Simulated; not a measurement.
**SiAs2: a trial structure relaxed**

Aim: relax SiAs2 from this start, structure listed in a database for this formula (Pbam, No. 55), and see where it ends.

Computed with an electronic-structure code (DFT PBE, scalar-relativistic, plane waves, PAW, unless a step's input says otherwise).

## 1. Starting point

The structure is orthorhombic, space group Pbam (No. 55). The conventional cell has a = 10.480 Å, b = 15.481 Å, c = 3.655 Å, α = 90.00°, β = 90.00°, γ = 90.00°. Si (site symmetry m) has 4 As at 2.38 to 2.44 Å as nearest neighbours. Si (site symmetry m) is surrounded by 4 As at 2.37 to 2.39 Å. As (site symmetry m) has 1 Si at 2.44 Å and 2 As at 2.48 Å as nearest neighbours. As (site symmetry m) is surrounded by 1 Si at 2.39 Å and 2 As at 2.48 Å. Around As (site symmetry m) lie 3 Si at 2.37 to 2.38 Å.

Coordinates:

```cif
data_structure
_symmetry_space_group_name_H-M 'Pbam'
_symmetry_Int_Tables_number 55
_cell_length_a 10.4798
_cell_length_b 15.4809
_cell_length_c 3.6549
_cell_angle_alpha 90.000
_cell_angle_beta 90.000
_cell_angle_gamma 90.000
_cell_volume 592.96
loop_
_atom_site_label
_atom_site_type_symbol
_atom_site_symmetry_multiplicity
_atom_site_Wyckoff_symbol
_atom_site_fract_x
_atom_site_fract_y
_atom_site_fract_z
_atom_site_occupancy
Si1 Si 4 g 0.69838 0.26617 0.00000 1
Si2 Si 4 h 0.91588 0.15569 0.50000 1
As1 As 4 g 0.61567 0.11917 0.00000 1
As2 As 4 h 0.74384 0.05457 0.50000 1
As3 As 4 g 0.54889 0.38228 0.00000 1
As4 As 4 h 0.83608 0.29863 0.50000 1
```

## 2. A first look at the start

Contents of input.yaml:

```yaml
crystal:
  lattice:
    - [10.47976247, 0.0, 0.0]
    - [0.0, 15.48089001, 0.0]
    - [0.0, 0.0, 3.65494202]
  atoms:
    - { symbol: Si, position: [0.69838087, 0.26616661, 0.0] }
    - { symbol: Si, position: [0.30161913, 0.73383339, 0.0] }
    - { symbol: Si, position: [0.80161913, 0.76616661, 0.0] }
    - { symbol: Si, position: [0.19838087, 0.23383339, 0.0] }
    - { symbol: Si, position: [0.91588069, 0.15569126, 0.5] }
    - { symbol: Si, position: [0.08411931, 0.84430874, 0.5] }
    - { symbol: Si, position: [0.58411931, 0.65569126, 0.5] }
    - { symbol: Si, position: [0.41588069, 0.34430874, 0.5] }
    - { symbol: As, position: [0.61566666, 0.11917467, 0.0] }
    - { symbol: As, position: [0.38433334, 0.88082533, 0.0] }
    - { symbol: As, position: [0.88433334, 0.61917467, 0.0] }
    - { symbol: As, position: [0.11566666, 0.38082533, 0.0] }
    - { symbol: As, position: [0.74384109, 0.05457089, 0.5] }
    - { symbol: As, position: [0.25615891, 0.94542911, 0.5] }
    - { symbol: As, position: [0.75615891, 0.55457089, 0.5] }
    - { symbol: As, position: [0.24384109, 0.44542911, 0.5] }
    - { symbol: As, position: [0.548887, 0.38228132, 0.0] }
    - { symbol: As, position: [0.451113, 0.61771868, 0.0] }
    - { symbol: As, position: [0.951113, 0.88228132, 0.0] }
    - { symbol: As, position: [0.048887, 0.11771868, 0.0] }
    - { symbol: As, position: [0.83608162, 0.29863158, 0.5] }
    - { symbol: As, position: [0.16391838, 0.70136842, 0.5] }
    - { symbol: As, position: [0.66391838, 0.79863158, 0.5] }
    - { symbol: As, position: [0.33608162, 0.20136842, 0.5] }
basis:
  ecutwfc: 420
kpoints:
  mp_grid: { grid: [2, 2, 6] }
hamiltonian:
  xc: pbe
scf:
  occupations: { method: gaussian, width: 0.1 }
  lower_state_search: "off"
output:
  forces: true
  stress: true
  eigenvalues: true
```

Launch:

```
> dft run input.yaml --threads 4 --pin off --max-ram 10240MiB --backend cpu --events-out ev --progress --plain --runs-dir out
```

Output:

```text
[... 34 lines left out ...]
SCF 1 converged in 8 iterations: F = -82786.621967 eV  dr2 = 5.38e-8
SCF converged after 8 iterations
Free energy (F): -82786.621967 eV
Harris-Foulkes:  -82786.621966 eV  (|F-HF|=2.34e-8)
Internal energy: -82786.621967 eV  (E = F + TS)
E sigma→0 (E₀):  -82786.621967 eV
Fermi energy:    7.176850 eV
--- Per-component energies (eV) ---
  E_band       = -4420.841211
  E_kinetic    = 1967.941375
  E_local      = -33976.714869  (includes V_loc(G=0)·N_el)
  E_nonlocal   = -10525.200719
  E_hartree    = 18025.403910
  E_xc         = -1709.257940
  E_vxc        = -1641.126165  (∫ρ·V_xc dr)
  E_paw        = -33457.958884  (= ΣΔE_a)
  E_vpaw       = 3703.443347  (= ΣTr[D̂ρ^β])
  E_aug_tail   = 0.000180  (compensation charges beyond the density's cutoff)
  E_ewald      = -23110.835019
  E_smearing   = -0.000000  (= −TS)
  E_closure    = -0.000000  (closes the sum)
  Σ components = -82786.621967   (vs F -82786.621967, Δ=0.00e0)
--- Forces (eV/Å), atoms counted from 1 ---
  atom   1  Si    -0.04172138    -0.12151836     0.00000000
  atom   2  Si     0.04172138     0.12151836     0.00000000
  atom   3  Si     0.04172138    -0.12151836     0.00000000
  atom   4  Si    -0.04172138     0.12151836     0.00000000
  atom   5  Si    -0.09202063     0.07763621     0.00000000
  atom   6  Si     0.09202063    -0.07763621     0.00000000
  atom   7  Si     0.09202063     0.07763621     0.00000000
  atom   8  Si    -0.09202063    -0.07763621     0.00000000
  atom   9  As    -0.23092227     0.04607883     0.00000000
  atom  10  As     0.23092227    -0.04607883     0.00000000
  atom  11  As     0.23092227     0.04607883     0.00000000
  atom  12  As    -0.23092227    -0.04607883     0.00000000
  atom  13  As     0.08001554    -0.25880047     0.00000000
  atom  14  As    -0.08001554     0.25880047     0.00000000
  atom  15  As    -0.08001554    -0.25880047     0.00000000
  atom  16  As     0.08001554     0.25880047     0.00000000
  atom  17  As     0.10388744     0.25492341     0.00000000
  atom  18  As    -0.10388744    -0.25492341     0.00000000
  atom  19  As    -0.10388744     0.25492341     0.00000000
  atom  20  As     0.10388744    -0.25492341     0.00000000
  atom  21  As     0.17755747     0.26928312     0.00000000
  atom  22  As    -0.17755747    -0.26928312     0.00000000
  atom  23  As    -0.17755747     0.26928312     0.00000000
  atom  24  As     0.17755747    -0.26928312     0.00000000
  max |Σ_I F_I| component: 5.55e-17 eV/Å
--- Stress (GPa, compression-positive) ---
        1.562014       0.000000       0.000000
        0.000000       1.694419       0.000000
        0.000000       0.000000       1.927650
  P = ⅓ Tr σ = 1.7280 GPa (17.280 kbar)
--- Band table (eV; the first three rows and the last of 16) ---
  k-point 0: bands = ["-28.7359", "-28.7359", "-28.7359", "-28.7359", "-28.6860", "-28.6860", "-28.6860", "-28.6860", "-28.6452", "-28.6452", "-28.6451", "-28.6451", "-28.6168", "-28.6168", "-28.6167", "-28.6167", "-28.5985", "-28.5985", "-28.5985", "-28.5985", "-28.5978", "-28.5978", "-28.5978", "-28.5978", "-28.5823", "-28.5823", "-28.5823", "-28.5823", "-28.5688", "-28.5688", "-28.5688", "-28.5688", "-28.5494", "-28.5494", "-28.5494", "-28.5494", "-28.5409", "-28.5409", "-28.5409", "-28.5409", "-28.3838", "-28.3838", "-28.3836", "-28.3836", "-28.3800", "-28.3800", "-28.3800", "-28.3800", "-28.3497", "-28.3497", "-28.3497", "-28.3497", "-28.3464", "-28.3464", "-28.3464", "-28.3464", "-28.3346", "-28.3346", "-28.3339", "-28.3339", "-28.3312", "-28.3312", "-28.3311", "-28.3311", "-28.3149", "-28.3148", "-28.3148", "-28.3147", "-28.3138", "-28.3138", "-28.3137", "-28.3137", "-28.3131", "-28.3131", "-28.3131", "-28.3131", "-28.2966", "-28.2966", "-28.2965", "-28.2965", "-6.8182", "-6.7241", "-6.4449", "-6.4155", "-5.5618", "-5.5498", "-5.4936", "-5.4293", "-5.2358", "-5.1939", "-4.4798", "-4.3429", "-2.2442", "-2.1464", "-2.0128", "-1.8277", "-0.2367", "0.0276", "0.0786", "0.1490", "0.8691", "1.0908", "1.1374", "1.4401", "2.9381", "3.0270", "3.0454", "3.2716", "3.9965", "4.0053", "4.0680", "4.1450", "4.2313", "4.5474", "4.5888", "4.6429", "4.7660", "4.9853", "5.0416", "5.0546", "5.1047", "5.2428", "5.3039", "5.3543", "5.3680", "5.4600", "5.4661", "5.4845", "5.5808", "5.6540", "5.8201", "5.9204", "5.9983", "6.1088", "6.1768", "6.6219", "7.8635", "8.0711", "8.0843", "8.1577", "8.3159", "8.7973", "8.8682", "9.0143", "9.1047", "9.4700", "9.6105", "9.6383", "9.6671", "9.7116", "9.7186", "9.8621", "9.8873", "9.9108", "9.9725", "10.0881", "10.4594", "10.5438"]
  k-point 1: bands = ["-28.7293", "-28.7293", "-28.7293", "-28.7293", "-28.6805", "-28.6805", "-28.6805", "-28.6805", "-28.6481", "-28.6481", "-28.6480", "-28.6480", "-28.6201", "-28.6201", "-28.6201", "-28.6201", "-28.6104", "-28.6104", "-28.6104", "-28.6104", "-28.5944", "-28.5944", "-28.5944", "-28.5944", "-28.5763", "-28.5763", "-28.5763", "-28.5763", "-28.5681", "-28.5681", "-28.5681", "-28.5681", "-28.5521", "-28.5521", "-28.5521", "-28.5521", "-28.5414", "-28.5414", "-28.5414", "-28.5414", "-28.3830", "-28.3830", "-28.3828", "-28.3828", "-28.3803", "-28.3803", "-28.3803", "-28.3803", "-28.3489", "-28.3489", "-28.3488", "-28.3488", "-28.3467", "-28.3467", "-28.3467", "-28.3467", "-28.3345", "-28.3345", "-28.3339", "-28.3338", "-28.3315", "-28.3315", "-28.3314", "-28.3314", "-28.3145", "-28.3145", "-28.3144", "-28.3144", "-28.3138", "-28.3138", "-28.3136", "-28.3136", "-28.3134", "-28.3134", "-28.3134", "-28.3134", "-28.2963", "-28.2963", "-28.2963", "-28.2963", "-6.5503", "-6.4572", "-6.1768", "-6.1498", "-5.3167", "-5.3074", "-5.2409", "-5.1955", "-5.0046", "-4.9626", "-4.2743", "-4.1436", "-2.3809", "-2.3237", "-2.1232", "-1.9908", "-0.1723", "0.0106", "0.1158", "0.1761", "0.9006", "1.0550", "1.1201", "1.2584", "2.7051", "2.7494", "2.8716", "2.9133", "3.1503", "3.2198", "3.2901", "3.3611", "3.5452", "3.7205", "3.7712", "3.8588", "3.9094", "3.9836", "4.0401", "4.2245", "4.3933", "4.5311", "4.7134", "5.1336", "5.2439", "5.2918", "5.3837", "5.4306", "5.5030", "5.5933", "5.6796", "5.9365", "5.9462", "5.9717", "6.1464", "6.2368", "8.5964", "8.7863", "8.9010", "8.9266", "9.0887", "9.1058", "9.3498", "9.4094", "9.4469", "9.6466", "9.7038", "9.8507", "9.9056", "9.9715", "10.0158", "10.0258", "10.3122", "10.4757", "10.4901", "10.6696", "10.8462", "11.0552"]
  k-point 2: bands = ["-28.7111", "-28.7111", "-28.7111", "-28.7111", "-28.6684", "-28.6684", "-28.6684", "-28.6684", "-28.6589", "-28.6589", "-28.6589", "-28.6589", "-28.6340", "-28.6340", "-28.6340", "-28.6340", "-28.6125", "-28.6125", "-28.6125", "-28.6125", "-28.6003", "-28.6003", "-28.6003", "-28.6003", "-28.5682", "-28.5682", "-28.5682", "-28.5682", "-28.5652", "-28.5652", "-28.5652", "-28.5652", "-28.5574", "-28.5574", "-28.5574", "-28.5574", "-28.5431", "-28.5431", "-28.5431", "-28.5431", "-28.3814", "-28.3814", "-28.3813", "-28.3813", "-28.3809", "-28.3809", "-28.3808", "-28.3808", "-28.3474", "-28.3474", "-28.3474", "-28.3474", "-28.3470", "-28.3470", "-28.3469", "-28.3469", "-28.3344", "-28.3344", "-28.3338", "-28.3338", "-28.3322", "-28.3322", "-28.3320", "-28.3320", "-28.3141", "-28.3141", "-28.3141", "-28.3141", "-28.3138", "-28.3138", "-28.3138", "-28.3138", "-28.3135", "-28.3134", "-28.3134", "-28.3134", "-28.2957", "-28.2957", "-28.2957", "-28.2957", "-5.7725", "-5.6837", "-5.4048", "-5.3893", "-4.7067", "-4.5941", "-4.5862", "-4.5378", "-4.4104", "-4.3651", "-3.8686", "-3.7763", "-3.0657", "-3.0336", "-2.7686", "-2.7629", "-0.4367", "-0.4113", "-0.3251", "-0.2888", "0.0854", "0.1260", "0.4925", "0.6616", "1.9689", "2.0322", "2.0554", "2.1578", "2.4839", "2.7284", "2.8647", "2.8648", "3.0938", "3.1671", "3.2468", "3.3176", "3.7529", "3.9168", "3.9584", "3.9877", "4.0963", "4.1110", "4.4251", "4.5223", "4.5755", "4.6264", "4.7510", "5.0779", "5.1016", "5.2098", "5.5411", "5.5855", "5.6249", "5.7467", "5.8361", "5.8602", "7.9192", "8.1964", "8.2191", "8.5206", "8.6813", "8.7270", "9.0598", "9.1131", "9.3096", "9.4916", "9.5232", "9.7368", "9.7953", "9.9428", "9.9781", "9.9965", "10.2943", "10.3213", "10.4879", "10.5621", "10.6320", "10.6986"]
  k-point 15: bands = ["-28.6869", "-28.6869", "-28.6868", "-28.6868", "-28.6847", "-28.6847", "-28.6847", "-28.6847", "-28.6519", "-28.6519", "-28.6519", "-28.6519", "-28.6459", "-28.6459", "-28.6459", "-28.6459", "-28.6097", "-28.6097", "-28.6097", "-28.6097", "-28.6067", "-28.6067", "-28.6067", "-28.6067", "-28.5655", "-28.5655", "-28.5655", "-28.5655", "-28.5621", "-28.5621", "-28.5621", "-28.5621", "-28.5605", "-28.5605", "-28.5604", "-28.5604", "-28.5444", "-28.5444", "-28.5444", "-28.5444", "-28.3813", "-28.3813", "-28.3813", "-28.3813", "-28.3805", "-28.3805", "-28.3804", "-28.3804", "-28.3477", "-28.3477", "-28.3477", "-28.3477", "-28.3462", "-28.3462", "-28.3462", "-28.3462", "-28.3344", "-28.3344", "-28.3337", "-28.3337", "-28.3325", "-28.3325", "-28.3323", "-28.3323", "-28.3144", "-28.3144", "-28.3144", "-28.3144", "-28.3137", "-28.3137", "-28.3137", "-28.3137", "-28.3132", "-28.3132", "-28.3131", "-28.3131", "-28.2954", "-28.2954", "-28.2954", "-28.2954", "-4.5742", "-4.5742", "-4.5602", "-4.5602", "-4.4312", "-4.4312", "-4.3784", "-4.3784", "-3.7987", "-3.7987", "-3.7699", "-3.7699", "-3.7011", "-3.7011", "-3.7009", "-3.7009", "-0.6672", "-0.6672", "-0.6408", "-0.6408", "-0.6281", "-0.6281", "-0.6150", "-0.6150", "2.3215", "2.3215", "2.3689", "2.3689", "2.7079", "2.7079", "2.8707", "2.8707", "3.1191", "3.1191", "3.4738", "3.4738", "3.5344", "3.5344", "3.5753", "3.5753", "3.9502", "3.9502", "4.0799", "4.0799", "4.3326", "4.3326", "4.5696", "4.5696", "5.1272", "5.1272", "5.4511", "5.4511", "5.6305", "5.6305", "5.6364", "5.6364", "8.2896", "8.2896", "8.4001", "8.4001", "8.4747", "8.4747", "8.5479", "8.5479", "9.1143", "9.1143", "9.3330", "9.3330", "9.5518", "9.5518", "9.5664", "9.5664", "9.9434", "9.9434", "10.0397", "10.0397", "10.2898", "10.2898"]
```

It took 34 s on 4 threads of Arm Neoverse V2, shared host; peak memory 2.8 GiB.

Read-out: pressure 1.7 GPa, largest force 0.32 eV/Å, gap on this mesh 1.12 eV. The gap decides the next run's mesh: 4×2×8 points and a smearing of 0.02 eV.

(Continued in part 2 of 3.)
